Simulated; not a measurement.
## TeO₂: no result

The cell (12 atoms) is TeO₂ in the coordinates of a database entry, unrelaxed (space group P2_12_12_1). Forces or pressure are large there, so the entry is far from the computed equilibrium and may be faulty or of a sample under other conditions. Source: COD entry 1548796; it may be a high-temperature, high-pressure or metastable form.

Computed with an electronic-structure code, DFT, PBE, PAW, plane waves, scalar-relativistic.

```yaml
crystal:
  lattice:
    - [4.3433, 0.0, 0.0]
    - [0.0, 4.8809, 0.0]
    - [0.0, 0.0, 8.5668]
  atoms:
    - { symbol: Te, position: [0.13698, 0.96976, 0.10122] }
    - { symbol: Te, position: [0.63698, 0.53024, 0.89878] }
    - { symbol: Te, position: [0.86302, 0.46976, 0.39878] }
    - { symbol: Te, position: [0.36302, 0.03024, 0.60122] }
    - { symbol: O, position: [0.1778, 0.7704, 0.2822] }
    - { symbol: O, position: [0.6778, 0.7296, 0.7178] }
    - { symbol: O, position: [0.8222, 0.2704, 0.2178] }
    - { symbol: O, position: [0.3222, 0.2296, 0.7822] }
    - { symbol: O, position: [0.7347, 0.8602, 0.0379] }
    - { symbol: O, position: [0.2347, 0.6398, 0.9621] }
    - { symbol: O, position: [0.2653, 0.3602, 0.4621] }
    - { symbol: O, position: [0.7653, 0.1398, 0.5379] }
hamiltonian:
  xc: pbe
  pseudopotentials: { kind: paw }
basis:
  ecutwfc: 420
kpoints:
  mp_grid: { grid: [5, 4, 3] }
scf:
  occupations: { method: fermi_dirac, width: 0.03 }
  lower_state_search: "off"
  algorithm: density_mixing
  max_iter: 60
  mixing: { algorithm: anderson, ndim: 1, beta: 0.05, preconditioner: none }
output:
  forces: true
  stress: true
```

The starting density is a sum of atomic densities corrected by a trained network, so it is already close to self-consistency.

Gaps of semilocal functionals run low against measured ones.

Command:
```sh
dft run input.yaml --threads 2 --pin off --max-ram 5120MiB --backend cpu --events-out ev --progress --plain --runs-dir out
```

Time: 35 s on 2 threads of Arm Neoverse V2, on a shared host, peak memory 0.45 GiB.

| iteration | Harris–Foulkes energy + 32451 (eV) | density residual (eV) |
| --- | --- | --- |
| 1 | 0.0459 | 9.65e-03 |
| 2 | 0.0462 | 7.20e-03 |
| 3 | 0.0460 | 6.01e-03 |
| 4 | 0.0458 | 5.07e-03 |
| 5 | 0.0456 | 4.33e-03 |
| 6 | 0.0453 | 3.73e-03 |
| 12 | 0.0442 | 1.71e-03 |
| 17 | 0.0436 | 9.42e-04 |
| 22 | 0.0432 | 5.30e-04 |
| 28 | 0.0429 | 2.70e-04 |
| 33 | 0.0427 | 1.55e-04 |
| 39 | 0.0428 | 8.07e-05 |
| 44 | 0.0427 | 4.70e-05 |
| 49 | 0.0427 | 2.76e-05 |
| 55 | 0.0427 | 1.46e-05 |
| 56 | 0.0427 | 1.32e-05 |
| 57 | 0.0427 | 1.18e-05 |
| 58 | 0.0427 | 1.07e-05 |
| 59 | 0.0427 | 9.60e-06 |
| 60 | 0.0427 | 8.65e-06 |

The run ends with: did not converge after 60 iterations: dr2 = 8.65e-6 (threshold 1.00e-7), under the density mixer `anderson` [...]

What is the cause, and what cures it?

The residual is still falling at the end, but too slowly: by 3.0 decades in 60 iterations (from 9.7e-03 to 8.7e-06 eV); the run has run out of iterations. The setting at fault is “linear mixing, β 0.05, no preconditioner”: with the default settings (MSR1 mixing, preconditioner Resta) the same cell converges in 8 iterations, with a gap of 3.23 eV on the k-mesh. With simple mixing and a small β each step removes only a small part of the error. Changes that cure it: iteration limit raised to 200 (104 iterations). No help: β raised to 0.5 (cycles, last residual 2e+03 eV); Kerker preconditioner added (still too slow, last residual 2e-04 eV).
